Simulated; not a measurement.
NiO: the effect of functional

NiO:

```
Ni O
1.0
     0.00000    2.07190    2.07190
     2.07190    0.00000    2.07190
     2.07190    2.07190    0.00000
Ni O
1 1
Direct
  0.00000 0.00000 0.00000
  0.50000 0.50000 0.50000
```

The cell isn't the ideal one: volume scaled by 0.98.

Alike in all runs:

| Item | Value |
| --- | --- |
| Program | unnamed code |
| Task | single point |
| Potentials or basis | all-electron LAPW, scalar-relativistic |
| Cutoff | 384 eV (chosen from the basis error) |
| Basis error allowed | 0.001 eV/atom |
| k mesh | 11 × 11 × 11 |
| Occupations | fermi-dirac, width 0.05 eV |
| Spin | collinear spin, ferromagnetic start |
| Starting moments | [1.0, 0.0] μB |

Question: One run gave: gap on the mesh none; pressure -3.5 GPa; moment 1.38 μB. Which functional did it use?
A. LDA
B. r2SCAN
C. PBEsol

Answer: C.

```csv
functional,gap on the mesh (eV),pressure (GPa),moment (μB)
LDA,none,-16.2,0.30
PBEsol,none,-3.5,1.38
r2SCAN,0.86,7.3,2.00
```

Caveats: semilocal functionals often make such compounds metallic where correlation or magnetic order opens a gap, which also shifts bond lengths (some runs); a cell with one magnetic atom can't hold antiferromagnetic order, which such compounds often take (some runs); an odd mesh through Γ misses points on the zone boundary, where band edges often lie (some runs).

A gap of «none» marks a metal or a gap under the smearing width.

Runs at the PBE level aren't shown here.

Wall times with 2 atoms in the input: PBEsol single point, 16 s; LDA single point, 18 s; r2SCAN single point, 33 s. They ran on 2 threads of Arm Neoverse V1. Launch command: `dft run input.yaml --threads 2 --pin off --max-ram 6144MiB --backend cpu --events-out ev --progress --plain --runs-dir out`. Each time covers all that its run computed. The hosts were shared with other jobs. The program was a development build.
